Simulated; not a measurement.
# Sb: the effect of target pressure

Crystal: Sb.

```xyz
2
Lattice="2.1542 1.2437 3.7580 -2.1542 1.2437 3.7580 0.0000 -2.4875 3.7580" Properties=species:S:1:pos:R:3 pbc="T T T"
Sb    0.0000    0.0000    8.6416
Sb    0.0000    0.0000    2.6324
```

Alike in all runs:

- Program: an electronic-structure code
- Task: relaxation of cell and atoms
- Functional: PBE
- Potentials or basis: built-in PAW
- Cutoff: 420 eV (not typed: the program's choice for these potentials)
- k mesh: 8 × 8 × 8
- Occupations: fermi-dirac, width 0.05 eV
- Spin: no spin polarisation

Each run relaxes the cell or the atoms first.

```tsv
target pressure	relaxed volume (Å³/atom)
0 GPa	31.93
2 GPa	30.24
5 GPa	28.57
10 GPa	?
20 GPa	24.04
30 GPa	22.55
```

Problem. What does the run with target pressure 10 GPa give?

Solution. Relaxed volume 26.62 Å³/atom.

Worked out: In Murnaghan's law V^(-B') rises as a straight line in P. The other rows fit best with B' = 4.7, V0 = 31.88 Å³/atom and B0 = 34 GPa, which gives 26.53 Å³/atom at 10 GPa, against the run's 26.62.

Caveats: the plane-wave basis is chosen anew once the cell has moved, so the energies of steps on either side of that aren't comparable; the volume moved by over 15 % (some runs).

Time and hardware: 6 timed runs behind this (PBE cell relaxation; inputs of 2 atoms) needed 14 to 23 s of wall time each (median 16 s), on 2 threads of Arm Neoverse V1. Launch command: `dft run input.yaml --threads 2 --pin off --max-ram 5632MiB --backend cpu --events-out ev --progress --plain --runs-dir out`. The hosts were shared with other jobs. The program was a development build.
